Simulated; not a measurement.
# Symmetry broken, then relaxed in SiO₂

Computed with an electronic-structure code, DFT PBEsol, scalar-relativistic, plane waves, PAW. Cutoff 420 eV, Γ-centred 6×6×6 k-points, Gaussian smearing of 0.05 eV. No spin polarisation. Energies are free energies at this smearing, counted from the undisturbed cell; pressure is positive in compression.

Reference structure (relaxed at this level; this form isn't the usual structure):

```
Si O
1.0
    -2.49000    2.49000    3.66863
     2.49000   -2.49000    3.66863
     2.49000    2.49000   -3.66863
Si O
2 4
Cartesian
  0.0000 0.0000 0.0000
  0.0000 2.4900 1.8343
  1.2450 2.9713 2.7515
  0.4813 1.2450 0.9172
  -1.2450 2.0087 2.7515
  -0.4813 3.7350 0.9172
```

The atoms are displaced (Å, in the unstrained cell):

```csv
atom,ux,uy,uz
Si1,-0.007,0.103,0.041
Si2,0.059,-0.032,0.038
O3,0.107,0.021,-0.125
O4,-0.088,0.019,0.054
O5,-0.077,-0.073,-0.008
O6,0.005,-0.036,0.000
```

The cell is strained by (-0.0428, 0.0309, 0.1199, -0.0143, 0.0397, 0.0957) (xx, yy, zz, yz, xz, xy; engineering shear). Cell and atoms are then relaxed.

Task: Does the relaxation return to the undisturbed structure?

Result: Yes (up to a choice of domain or origin): same space group and volume, and an energy 0.0 meV/atom from it. The disturbance itself cost 289.9 meV/atom. The final space group reads I-42d (tolerance 0.05 Å) and the volume changes by 0.05 %.

Final structure:

```yaml
crystal:
  lattice:
    - [-2.48703, 2.48899, 3.67057]
    - [2.48882, -2.48817, 3.67123]
    - [2.49032, 2.49129, -3.67008]
  atoms:
    - { symbol: Si, position: [0.00004, 0.00001, 0.99998] }
    - { symbol: Si, position: [0.75000, 0.25002, 0.50001] }
    - { symbol: O, position: [0.97108, 0.62489, 0.84623] }
    - { symbol: O, position: [0.37488, 0.22107, 0.34643] }
    - { symbol: O, position: [0.77848, 0.12531, 0.15357] }
    - { symbol: O, position: [0.87553, 0.02870, 0.65378] }
```

The relaxation, step by step (energy from the first step; small jumps at an unchanged geometry come where the plane waves are selected anew for the new cell):

```
step  ΔE (meV/atom) largest force component (eV/Å) pressure (GPa)
   1            0.0                           3.259          -12.55
   2         -181.8                           1.959           -8.53
   3         -280.4                           0.500           -2.67
   4         -289.4                           0.014            0.15
   5         -289.3                           0.002            0.00
   6         -289.6                           0.003           -0.08
   7         -289.7                           0.019            0.21
   8         -289.8                           0.002            0.01
   9         -289.9                           0.002            0.02
```

Wall time of the runs with 6 atoms in the input, where recorded: PBEsol single point (2 runs), 5.7 to 24 s each; PBEsol cell relaxation, 4.1 min. They ran on one thread of Arm Neoverse V1. Launch command: `dft run input.yaml --threads 1 --pin off --max-ram 2560MiB --backend cpu --events-out ev --progress --plain --runs-dir out`. The times give a sense of scale, and aren't a controlled comparison. The hosts were shared, so the times are rough. The program was a development build.
